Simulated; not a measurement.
## 91Zr NMR of the central transition in ZrSe2

Cell: a Materials Project structure (computed, not necessarily an observed phase) whose atoms were relaxed with PBE, the cell held.

```
Zr Se
1.0
     3.81115    0.00000    0.00000
    -1.90558    3.30055    0.00000
     0.00000    0.00000    6.39991
Zr Se
1 2
Direct
  0.00000 0.00000 0.00000
  0.66667 0.33333 0.75396
  0.33333 0.66667 0.24604
```

Sites (sets of like atoms) are named by element and the number of their first atom in this list.

Level of theory: DFT, PBE, plane waves and PAW, scalar-relativistic, 420 eV cutoff, Γ-centred 10×10×5 k-points, Fermi–Dirac smearing 0.01 eV.

91Zr has I = 5/2 and Q = -176.0 mb (Pyykkö 2018); at 21.1 T its Larmor frequency is ν₀ = 83.9 MHz. Only the quadrupole interaction is simulated: positions count from each site's isotropic chemical shift, and J coupling is left out, as are shift anisotropy and dipolar coupling, which fast spinning averages.

(1) Give C_Q, η, the quadrupolar product P_Q = |C_Q|(1 + η²/3)^½, the second-order isotropic shift and the breadth of the pattern (fast magic-angle spinning) for each Zr site.

## Answers

(1) 

```tsv
site	first shell	C_Q (MHz)	η	P_Q (MHz)	δ_QIS (ppm)	breadth (kHz)
Zr	6 Se at 2.71 Å	10.1	0.00	10.1	-87.8	15.8
```

δ_QIS = −(ν_Q²/30ν₀²)[I(I+1) − 3/4](1 + η²/3) × 10⁶ ppm with ν_Q = 3|C_Q|/[2I(2I−1)]; it falls as 1/B₀² in ppm, and the breadth as 1/B₀ in kHz.

An axis of threefold or higher order runs through Zr, so V_zz lies along it and η is zero.

Without spin–orbit coupling (the program notes it for Zr) the gradients can shift by some per cent, and by up to a factor of two, as the program warns. With a gap of 0.4 eV on this mesh, the gradients can still move by some per cent as the k-mesh gets denser.

Time and hardware: the run behind this (3 atoms in its input) took 20 s of wall time on one thread of Arm Neoverse V2, with a peak memory of 0.47 GiB. The command was `dft run input.yaml --threads 1 --pin off --max-ram 3072MiB --backend cpu --events-out ev --progress --plain --runs-dir out`. The host was shared, so the time is rough. The program was a development build.
